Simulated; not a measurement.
LaMn2Si2

```xyz
5
Lattice="-2.0570 2.0570 5.3055 2.0570 -2.0570 5.3055 2.0570 2.0570 -5.3055" Properties=species:S:1:pos:R:3 pbc="T T T"
La    0.0000    0.0000    0.0000
Mn    0.0000    2.0570    2.6528
Mn    2.0570    0.0000    2.6528
Si    0.0000    0.0000    4.0428
Si    0.0000    0.0000    6.5682
```

Atom numbers follow the list: La1, Mn2, Mn3, Si4, Si5.

The cell comes from COD entry 1538704, which wasn't checked; take it as a given geometry.

Runs of this kind can end on a higher state of the open shell or of the magnetic order, so this needn't be the ground state of the method.

Spin–orbit coupling is left out, though it moves levels of the heavy atoms by tenths of an eV or more.

Levels of theory: DFT, PBE, all-electron LAPW, scalar-relativistic; DFT, PBE, PAW with the program's default frozen-core files, scalar-relativistic; DFT, PBE, all-electron PAW with datasets made for the crystal, scalar-relativistic.

For LAPW: a Γ-centred 8×8×10 k mesh, Fermi–Dirac smearing of 0.08 eV, basis error target 0.5 meV/atom, spin-polarised from start moments Mn2 4, Mn3 4 μB; this mesh doesn't keep the crystal's whole symmetry, which leaves small spurious terms. PAW takes a cutoff of 420 eV at this cell. The crystal-made all-electron datasets (AE datasets) take a cutoff of 240 eV at this cell. The runs share mesh, smearing and spin set-up. Values come from LAPW unless marked.

```
Band gap        : none: bands cross the Fermi level, a metal
Volume per atom : 121.2 bohr³
```

Question: Give the computed value. Moment of the cell.

Answer: 4.15 μB.

Question: Bader charges (from the PAW run): what does the calculation give?

Answer: La1 +1.39, Mn2 +0.15, Si4 -0.85 e.

Question: Predict this quantity. Largest force.

Answer: 0.941 eV/Å on Si4.

Question: Give the computed value. Löwdin charges (with 0.40 e of the cell spilling out of the atomic basis, so their sizes and signs hang on that basis).

Answer: La1 0.02, Mn2 0.61, Si4 -0.43 e.

Question: Pressure at this cell: what does the calculation give?

Answer: -56.2 kbar.

Question: Moments in the spheres: what does the calculation give?

Answer: La1 -0.05, Mn2 2.26, Si4 -0.10 μB.

Question: Stress xx, yy, zz (compression positive): what does the calculation give?

Answer: -6.67, -6.67, -3.52 GPa.

Question: Density of states at the Fermi level (0.2 eV bin): what does the calculation give?

Answer: 3.99 states/eV per cell.

Question: Contact hyperfine fields (crystal-made datasets): what does the calculation give?

Answer: La1 -10.5, Mn2 -11.4, Si4 -6.2 T, core polarisation included, positive along the moment of the spin-up electrons.

Timing: 3 timed runs behind this (inputs of 5 atoms) took 1.8 to 7.7 min of wall time each, on 2 threads (processor not recorded). The program was a development build.
